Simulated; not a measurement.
**One structure, 3 elements: ZnO, ZnS, ZnSe**

Plane-wave DFT with scalar-relativistic PAW potentials, cutoff 420 eV, Γ-centred meshes chosen by cell and gap, Gaussian smearing with energies taken to zero width. Every cell was relaxed (cell and atoms) in a run of its own, within the symmetry of its start. Functional: PBE.

All members share space group F-43m and the same sites; only the element on one set of sites changes (O, S, Se). Members needn't be the stable form of their composition. Energies over the elements, where given, are against the elements' standard states in the same functional (H₂, N₂, O₂ and halogens uncorrected, Hg as a solid). The first member:

Space group F-43m (No. 216). a = 4.618 Å, b = 4.618 Å, c = 4.618 Å, α = 90.00°, β = 90.00°, γ = 90.00°
```
atom site symmetry x y z
  Zn    4a      -43m  0.0000  0.0000  0.0000
   O    4c      -43m  0.2500  0.2500  0.2500
```

| compound | V (Å³/atom) | a (Å) | gap on mesh (eV) | energy over elements (eV/atom) |
| --- | --- | --- | --- | --- |
| ZnO | 12.31 | 4.618 | 0.64 | -1.417 |
| ZnSe | 23.54 | 5.732 | 1.15 | -0.713 |

Problem. Predict the member with S.

Solution. V (Å³/atom) 20.15, a (Å) 5.442, gap on mesh (eV) 2.02, energy over elements (eV/atom) -0.822. Interpolating linearly in period between O and Se would give 17.92 Å³/atom (11.0 % too small) and a gap of 0.90 eV, with -1.065 eV/atom over the elements. Over the whole series the volume grows at each step down the group; the gap has no steady trend; binding against the elements weakens. Less electronegative, larger anions gain less from charge transfer and lattice energy, in line with the weaker binding.

Run times: 7 timed runs behind this (inputs of 2 to 32 atoms) took 4.3 to 39 s of wall time each (median 13 s), on 1 to 10 threads of various AMD EPYC, Arm Neoverse and Intel Xeon processors (where recorded). Some hosts were shared, so the times are rough. The program was a development build.
